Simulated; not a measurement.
**HBr: a vibration from a frozen displacement**

The calculation used an electronic-structure code, DFT PBEsol, scalar-relativistic, plane waves, PAW. The runs took a 420 eV cutoff, a Γ-centred 14×14×14 mesh and Gaussian smearing (0.15 eV). No spin polarisation. Energies are free energies at this smearing, counted from the undisturbed cell; pressure is positive in compression.

The starting cell (as given, not relaxed at this level; it stands at -8.5 GPa, and it needn't be the usual structure):

```xyz
2
Lattice="0.0000 2.8200 3.0315 2.7775 0.0000 3.0315 2.7775 2.8200 0.0000" Properties=species:S:1:pos:R:3 pbc="T T T"
H     0.0000    0.0000    0.0000
Br    2.7775    2.8200    3.0315
```

Every Br atom is moved by x along the Cartesian unit vector (0.577, 0.577, 0.577); the cell and all other atoms stay fixed. The cell's volume is 47.49 Å³; the moved atoms weigh 79.904 u together and the others 1.008 u. Some rows repeat others by symmetry and weren't run.

| x (Å) | ΔE (meV/cell) | total force on the moved atoms along the move (eV/Å) | pressure (GPa) |
| --- | --- | --- | --- |
| -0.5000 | -348.42 | -1.1598 | -8.6505 |
| -0.4375 | -277.47 | -1.1058 | -8.6030 |
| -0.3750 | -210.83 | -1.0212 | -8.5610 |
| -0.3125 | -150.51 | -0.9036 | -8.5294 |
| -0.2500 | -98.50 | -0.7567 | -8.5083 |
| -0.1875 | -56.38 | -0.5879 | -8.4926 |
| -0.1250 | -25.37 | -0.4020 | -8.4807 |
| -0.0625 | -6.39 | -0.2040 | -8.4738 |
| 0.0000 | 0.00 | 0.0000 | -8.4716 |
| 0.0625 | -6.39 | 0.2040 | -8.4738 |
| 0.1250 | -25.37 | 0.4020 | -8.4807 |
| 0.1875 | -56.38 | 0.5879 | -8.4926 |
| 0.2500 | -98.50 | 0.7567 | -8.5083 |
| 0.3125 | -150.51 | 0.9036 | -8.5294 |
| 0.3750 | -210.83 | 1.0212 | -8.5610 |
| 0.4375 | -277.47 | 1.1058 | -8.6030 |
| 0.5000 | -348.42 | 1.1598 | -8.6505 |

Task: What frequency belongs to this motion?

Result: The force constant is k = −dF/dx = -3.264 eV/Å², from the parabola through x = -0.0625, 0 and 0.0625. In every cell the moved atoms swing against the rest, so the mass is μ = m₁m₂/(m₁ + m₂) = 0.995 u, and ν̃ = 521.5 cm⁻¹ × √(|k|/μ) = 944i cm⁻¹, at this cell's pressure of -8.5 GPa. The pattern needn't be a normal mode: ν̃² is then a weighted mean of the squared nonzero frequencies at the zone centre of this cell, taken without macroscopic field, so it lies between the lowest and the highest of them, and at least one of them is imaginary.

Task: Where does the displacement stop?

Result: Not within the scan: the energy still falls at its end, so along this line the minimum lies further out.

The gap closes along the scan, which can put kinks into the curve.

Run times: 9 of the runs behind this (PBEsol single point; inputs of 2 atoms) took 7.5 to 57 s of wall time each (median 39 s), on one thread of Arm Neoverse V2. Launch command: `dft run input.yaml --threads 1 --pin off --max-ram 2560MiB --backend cpu --events-out ev --progress --plain --runs-dir out`. The hosts were shared with other jobs. The program was a development build.
